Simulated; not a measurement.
## NMR crystallography of BaNaH3Pd: given against relaxed positions

Start: a refined structure from the COD.

```
Na Ba H Pd
1.0
     6.04800    0.00000    0.00000
    -3.02400    5.23772    0.00000
     0.00000    0.00000    6.06100
Na Ba H Pd
2 2 6 2
Direct
  0.00000 0.00000 0.00000
  0.00000 0.00000 0.50000
  0.66667 0.33333 0.25000
  0.33333 0.66667 0.75000
  0.15625 0.31250 0.25000
  0.84375 0.15625 0.75000
  0.68750 0.84375 0.25000
  0.84375 0.68750 0.75000
  0.15625 0.84375 0.25000
  0.31250 0.15625 0.75000
  0.33333 0.66667 0.25000
  0.66667 0.33333 0.75000
```

Atom numbers follow the list; atoms alike are taken as one site, whose name carries the number of the first.

Level of theory: DFT, PBE, plane waves and PAW, scalar-relativistic, 420 eV cutoff, Γ-centred 6×6×5 k-points, Fermi–Dirac smearing 0.05 eV.

The largest force at the start is 0.88 eV/Å. Relaxing the ions at fixed cell moves them by 0.122 Å at most (atom 6, H) and 0.086 Å rms.

```csv
site,atom,moved (Å),first shell before,first shell after,V_zz before (10²¹ V/m²),η before
Na,1,0.000,6 H at 2.23 Å,6 H at 2.32 Å,-0.40,0.00
Ba,3,0.000,"12 H at 3.03–3.55 Å, 2 Pd at 3.03 Å; also 3 Pd at 3.49 Å","12 H at 3.02–3.49 Å, 2 Pd at 3.03 Å; also 3 Pd at 3.49 Å",12.22,0.00
H,5,0.122,"1 Pd at 1.86 Å, 2 Na at 2.23 Å",1 Pd at 1.73 Å,0.45,0.24
Pd,11,0.000,3 H at 1.86 Å,3 H at 1.73 Å,29.0,0.00
```

Task: What are V_zz and η after the relaxation?

Result: 

| site | atom | V_zz after | η after | change of V_zz |
| --- | --- | --- | --- | --- |
| Na | 1 | -0.13 | 0.00 | +0.27 |
| Ba | 3 | 11.70 | 0.00 | -0.52 |
| H | 5 | 0.74 | 0.11 | +0.29 |
| Pd | 11 | 32.3 | 0.00 | +3.31 |

The largest change of V_zz is on Pd, from 29.0 to 32.3. In per cent, |V_zz| changes by -4 on Ba, +11 on Pd (all sites that start above 0.5).

Without spin–orbit coupling (the program notes it for Ba and Pd) the gradients can shift by some per cent, and by up to a factor of two, as the program warns. With these PAW files V_zz is typically within 2 to 3 % of all-electron values, but misses above 10 % occur on Pd.

Run times: of two timed runs behind this (inputs of 12 atoms), the shorter needed 15 s of wall time and the longer 34 s, on one thread of Arm Neoverse V2. Launch command: `dft run input.yaml --threads 1 --pin off --max-ram 2560MiB --backend cpu --events-out ev --progress --plain --runs-dir out`. The hosts were shared, so the times are rough. The program was a development build.
